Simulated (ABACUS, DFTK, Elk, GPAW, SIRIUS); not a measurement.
Cu: bulk modulus by level of theory

Symmetry: Fm-3m, No. 225, cubic system. Conventional cell: a = 3.615 Å, b = 3.615 Å, c = 3.615 Å, α = 90.00°, β = 90.00°, γ = 90.00°. Cu (site symmetry m-3m) is surrounded by 12 Cu at 2.56 Å.

| rung | level | program and potentials | cutoff (eV) | k mesh | smearing | core time | chip | bulk modulus (GPa) | miss | notes |
| --- | --- | --- | --- | --- | --- | --- | --- | --- | --- | --- |
| GGA + dispersion | revPBE+D3(zero damping) | GPAW, the program's PAW data sets (release 1.2.1) made for this functional | 600 | 13 × 13 × 13 | fermi-dirac 0.05 | 29 s | AMD EPYC 9R45 Zen 5 | 166.4 | +19.7 % | this data set often lies off other programs |
| GGA | revPBE | ABACUS, PseudoDojo NC SR 0.5 PBE stringent, plane waves | 1429 | 10 × 10 × 10 | fermi-dirac 0.05 | - | Intel Xeon Gold 6455B Sapphire Rapids | 126.9 | -8.7 % | potentials made for PBE; fit through 4 volumes |
| GGA | WC | GPAW, PAW data sets generated for this functional | 600 | 13 × 13 × 13 | fermi-dirac 0.05 | 54 s | Arm Neoverse V2 | 162.8 | +17.1 % | this data set often lies off other programs |
| GGA | OLYP | GPAW, PAW data sets generated for this functional | 600 | 13 × 13 × 13 | fermi-dirac 0.05 | 61 s | Arm Neoverse V1 | 118.7 | -14.6 % | this data set often lies off other programs |
| GGA + dispersion | PBEsol+D4 | GPAW, PAW data sets generated for this functional | 600 | 13 × 13 × 13 | fermi-dirac 0.05 | 66 s | Arm Neoverse V2 | 178.4 | +28.3 % | this data set often lies off other programs |
| GGA + U (3 eV) | PBE+U (Cu d U = 3 eV) | GPAW, GPAW PAW data sets (gpaw-data 1.2.1) | 600 | 13 × 13 × 13 | fermi-dirac 0.05 | 67 s | Arm Neoverse V1 | 122.8 | -11.7 % | this data set often lies off other programs |
| GGA | PW91 | GPAW, PAW data sets generated for this functional | 600 | 13 × 13 × 13 | fermi-dirac 0.05 | 72 s | Arm Neoverse V1 | 138.9 | -0.1 % | this data set often lies off other programs |
| GGA + dispersion | revPBE+D4 | GPAW, the program's PAW data sets (release 1.2.1) made for this functional | 600 | 13 × 13 × 13 | fermi-dirac 0.05 | 78 s | Arm Neoverse V1 | (a) | ? | this data set often lies off other programs |
| GGA | PBEsol | ABACUS, PseudoDojo NC SR 0.4.1 PBEsol standard, plane waves | 1252 | 13 × 13 × 13 | fermi-dirac 0.05 | - | Intel Xeon 6975P-C Granite Rapids | 171.7 | +23.5 % | - |
| GGA | PBEsol | DFTK, SG15 1.2 (PBE) | 1225 | 9 × 9 × 9 | fermi-dirac 0.05 | - | AMD EPYC 9R45 Zen 5 | 169.8 | +22.2 % | potentials made for PBE |
| GGA + dispersion | PBE+D4 | SIRIUS, all-electron FP-LAPW, apw+lo standard | - | 13 × 13 × 13 | fermi-dirac 0.05 | - | Arm Neoverse V2 | (b) | ? | - |
| GGA | PBEsol | SIRIUS, all-electron FP-LAPW, apw+lo standard | - | 13 × 13 × 13 | fermi-dirac 0.05 | - | Intel Xeon Platinum 8259CL Skylake/Cascade Lake | 173.8 | +25.0 % | - |
| GGA | PBEsol | SIRIUS, PseudoDojo 0.4.1 PBEsol standard (scalar relativistic) | 1254 | 13 × 13 × 13 | fermi-dirac 0.05 | - | AMD EPYC 7R43 Zen 3 | 171.8 | +23.6 % | - |
| GGA | PBEsol | Elk, all-electron APW+lo, large basis | - | 13 × 13 × 13 | fermi-dirac 0.05 | - | Arm Neoverse V1 | (c) | ? | - |

Times are single runs on shared hosts and different chips, so they are rough; meshes, cutoffs and the tasks' sizes weigh on the time. Task: equation of state. All rows: no spin polarisation. Smearing widths are in eV. The cell comes from a database and isn't always the measured one. For a metal such meshes aren't converged. Meshes differ between rows, which moves values too. Meshes are those of the run's cell of 1 atom unless a note names another. Misses use the values as printed. Runs on faulty files, with rough fits or with known faults for this quantity aren't shown. No row holds spin-orbit coupling.

Measured: 139 GPa (pmc:10161880, doi:10.1107/S160057752300108X). The runs are for a static lattice.

**Question.** Estimate the values left out from the other rows.

**Answer.** (a) 165.7 GPa, miss +19.2 %; (b) 169.3 GPa, miss +21.8 %; (c) 168.7 GPa, miss +21.4 %.
